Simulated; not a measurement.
Crystal: CdO.

```
Cd O
1.0
     3.64389    0.00000    0.00000
    -1.82195    3.15571    0.00000
     0.00000    0.00000    5.72849
Cd O
2 2
Direct
  0.33333 0.66667 0.99866
  0.66667 0.33333 0.49866
  0.33333 0.66667 0.38624
  0.66667 0.33333 0.88624
```

Measurements of this composition are mostly on another form, of space group No. 225.

| Property | Result |
| --- | --- |
| Program | unnamed code |
| Task | single point |
| Functional | PBE |
| Potentials or basis | all-electron LAPW, scalar-relativistic |
| Cutoff | 352 eV (chosen from the basis error) |
| Basis error allowed | 0.001 eV/atom |
| k mesh | 8 × 8 × 5 |
| Occupations | fermi-dirac, width 0.05 eV |
| Spin | no spin polarisation |

On this cell: pressure 2.6 GPa; largest force 0.007 eV/Å; band gap on the k mesh none (metal or under the smearing width).

The same run follows on a disturbed copy (atoms moved at random, drawn with an rms of 0.05 Å):

```
Cd O
1.0
     3.64389    0.00000    0.00000
    -1.82195    3.15571    0.00000
     0.00000    0.00000    5.72849
Cd O
2 2
Direct
  0.33634 0.66832 0.00721
  0.67135 0.33559 0.50584
  0.32214 0.65185 0.38468
  0.65250 0.32506 0.88577
```

Question: What does the disturbed cell give?

Answer: The energy (extrapolated to zero smearing) moves by +7.9 meV/atom; pressure 3.0 GPa; largest force 0.454 eV/Å; band gap on the k mesh none (metal or under the smearing width).

Forces in eV/Å, atoms in the order of the input:
```
Cd  -0.208 -0.146 -0.343
Cd  -0.170 -0.267 -0.194
O    0.161  0.271  0.326
O    0.217  0.141  0.211
```

Stress tensor (GPa, compression positive):
```
 2.23 -0.22 -0.76
-0.22  1.50 -0.84
-0.76 -0.84  5.14
```

Timing: of two timed runs behind this (PBE single point; inputs of 4 atoms), the shorter took 33 s of wall time and the longer 3 min, on 2 threads of Arm Neoverse V1. Launch command: `dft run input.yaml --threads 2 --pin off --max-ram 6144MiB --backend cpu --events-out ev --progress --plain --runs-dir out`. The hosts were shared, and the program was a development build.
